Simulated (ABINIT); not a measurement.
CSO, 3 atoms in the cell. It takes space group R3m (No. 160, trigonal). Conventional cell: a = 6.588 Å, b = 6.588 Å, c = 6.071 Å, α = 90.00°, β = 90.00°, γ = 120.00°. Around S (site symmetry 3m) lie 1 C at 1.56 Å. O (site symmetry 3m) is surrounded by 1 C at 1.18 Å. C (site symmetry 3m) has 1 O at 1.18 Å as nearest neighbours. The cell comes from a database or a generator and needn't be the stable form of this composition.

| Quantity | Value |
| --- | --- |
| Program | ABINIT 10.8.3 (patched build) |
| Task | single point |
| Functional | PBE |
| Potentials or basis | PseudoDojo NC SR PBE v0.4.1 standard |
| Cutoff | 1143 eV |
| k mesh | 5 × 5 × 5 |
| Occupations | fermi-dirac, width 0.05 eV |
| Spin | no spin polarisation |

Potentials or basis: PseudoDojo NC SR PBE v0.4.1 standard.

The run is started by

```sh
$ abinit run.abi > log 2>&1
```

Hardware: 1 thread of Arm Neoverse V1 (shared host).

Q: Estimate the wall time of this run.

A: It took 59 s on 1 thread of Arm Neoverse V1 (shared host), peak memory 0.11 GiB. Counts: scf iterations 14, mpi ranks 1, k points 19, bands 12, plane waves 6689.
